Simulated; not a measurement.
## Al2Ru: band structure with r2SCAN

Crystal: Al2Ru.

```
Ru Al
1.0
    -1.56042    1.56042    4.22181
     1.56042   -1.56042    4.22181
     1.56042    1.56042   -4.22181
Ru Al
1 2
Direct
  0.00000 0.00000 0.00000
  0.34080 0.34080 0.00000
  0.65920 0.65920 0.00000
```

The cell comes from a database or a generator and needn't be the stable form of this composition.

| Quantity | Value |
| --- | --- |
| Program | unnamed code |
| Task | band structure |
| Functional | r2SCAN |
| Potentials or basis | all-electron LAPW, scalar-relativistic |
| Cutoff | 223 eV (chosen from the basis error) |
| Basis error allowed | 0.002 eV/atom |
| k mesh | 12 × 12 × 12 |
| Occupations | fermi-dirac, width 0.05 eV |
| Spin | no spin polarisation |

| Item | Value |
| --- | --- |
| Pressure | 0.2 GPa |
| Largest force | 0.018 eV/Å |
| Band gap along the path | none (metal or under the smearing width) |

Forces in eV/Å, atoms in the order of the input:
```
Ru   0.000  0.000  0.000
Al   0.000  0.000  0.018
Al   0.000  0.000 -0.018
```

Stress tensor (GPa, compression positive):
```
0.28 0.00 0.00
0.00 0.28 0.00
0.00 0.00 0.14
```

Levels at the corners of the path, in eV from the Fermi level:
| point | band 21 | band 22 | band 23 | band 24 | band 25 | band 26 | band 27 | band 28 |
| --- | --- | --- | --- | --- | --- | --- | --- | --- |
| Γ | -2.20 | -2.20 | -2.10 | -1.16 | 2.52 | 4.75 | 6.45 | 6.45 |
| X | -3.72 | -3.28 | -1.25 | -0.47 | 0.39 | 1.99 | 2.01 | 4.96 |
| Y | -3.64 | -3.28 | -1.28 | -1.14 | 0.26 | 2.10 | 2.54 | 5.34 |
| S | -3.01 | -2.76 | -2.72 | -1.59 | 0.37 | 3.46 | 6.09 | 6.90 |
| Γ | -2.20 | -2.20 | -2.10 | -1.16 | 2.52 | 4.75 | 6.45 | 6.45 |
| Z | -2.77 | -1.75 | -1.75 | -1.13 | 3.34 | 3.34 | 6.50 | 6.86 |
| S1 | -3.01 | -2.76 | -2.72 | -1.59 | 0.37 | 3.46 | 6.09 | 6.90 |
| N | -3.10 | -3.03 | -2.82 | -1.62 | 0.67 | 3.24 | 5.32 | 7.44 |

It took 31 s on 2 threads of AMD EPYC 7R43 64-Core Processor (Zen 3), with other jobs on the host, peak memory 0.69 GiB.
